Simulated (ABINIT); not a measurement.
Crystal: Ta2CS2.

```xyz
5
Lattice="3.2868 0.0000 0.0000 -1.6434 2.8464 0.0000 0.0000 0.0000 8.8237" Properties=species:S:1:pos:R:3 pbc="T T T"
Ta    0.0000    1.8976    1.1839
Ta    1.6434    0.9488    7.6398
S     1.6434    0.9488    2.7872
S     0.0000    1.8976    6.0365
C     0.0000    0.0000    0.0000
```

The cell comes from a database or a generator and needn't be the stable form of this composition.

| Quantity | Value |
| --- | --- |
| Program | ABINIT 10.8.3 (patched build) |
| Task | single point |
| Functional | PBE |
| Potentials or basis | JTH PAW PBE v2.0 |
| Cutoff | 544 eV |
| k mesh | 9 × 9 × 3 |
| Occupations | fermi-dirac, width 0.05 eV |
| Spin | no spin polarisation |

On this cell: pressure 1.3 GPa; largest force 0.261 eV/Å; band gap on the k mesh none (metal or under the smearing width).

The same run follows on a disturbed copy (atoms moved at random, drawn with an rms of 0.05 Å):

```
Ta S C
1.0
     3.28676    0.00000    0.00000
    -1.64338    2.84642    0.00000
     0.00000    0.00000    8.82369
Ta S C
2 2 1
Direct
  0.33706 0.66426 0.13236
  0.66194 0.33122 0.87160
  0.67947 0.33536 0.31524
  0.32662 0.65209 0.68274
  0.98106 0.97985 0.99480
```

Problem. What changes?

Solution. The energy (extrapolated to zero smearing) moves by +18.9 meV/atom; pressure 2.0 GPa; largest force 1.713 eV/Å; band gap on the k mesh none (metal or under the smearing width).

Forces in eV/Å, atoms in the order of the input:
```
Ta  -0.216 -0.248  0.343
Ta  -0.033 -0.542 -1.625
S   -0.206 -0.137  0.078
S   -0.082  0.106  0.362
C    0.538  0.821  0.842
```

Stress tensor (GPa, compression positive):
```
 1.27  0.16 -1.08
 0.16  1.24 -0.70
-1.08 -0.70  3.49
```

Caveats: this functional lacks dispersion, which binds the layers, so the pressure and a relaxed spacing across them are unreliable (some runs).

Run times: of two timed runs behind this (PBE single point; inputs of 5 atoms), the shorter took 1.8 min of wall time and the longer 6.5 min, on one thread of Arm Neoverse V1. Launch command: `abinit run.abi > log 2>&1`. The hosts were shared, so the times are rough.
